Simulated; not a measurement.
Theory: DFT PBE, scalar-relativistic, plane waves, PAW. All cells share a 420 eV cutoff and Γ-centred k meshes spaced at most 0.3 Å⁻¹ (0.19 for metals, 2π included).

All energies are static (0 K, no zero-point motion). The comparison covers the computed candidates alone. For metals, differences of a few meV/atom aren't resolved. Spin–orbit coupling is left out. No run is spin-polarised.

**Question.** Which is lower for HfCr2, the cubic Laves (C15) or the fluorite structure, and by how much?

**Answer.** The cubic Laves (C15) structure, by 1624 meV/atom. It takes 14.9 Å³/atom against 17.8.

**Question.** Which is lower for HfCr2, the cubic Laves (C15) or the hexagonal Laves (C14) structure, and by how much?

**Answer.** The cubic Laves (C15) structure, by 18 meV/atom. It takes 14.9 Å³/atom against 14.9.

**Question.** Which is lower for HfCr2, the hexagonal Laves (C14) or the fluorite structure, and by how much?

**Answer.** The hexagonal Laves (C14) structure, by 1606 meV/atom. It takes 14.9 Å³/atom against 17.8.

Cost: 5 of the runs behind this (PBE cell relaxation; inputs of 2 to 12 atoms) took 10 to 86 s of wall time each (median 15 s), on 1 to 8 threads of various AMD EPYC, Arm Neoverse and Intel Xeon processors. The hosts were shared, so the times are rough. The program was a development build.
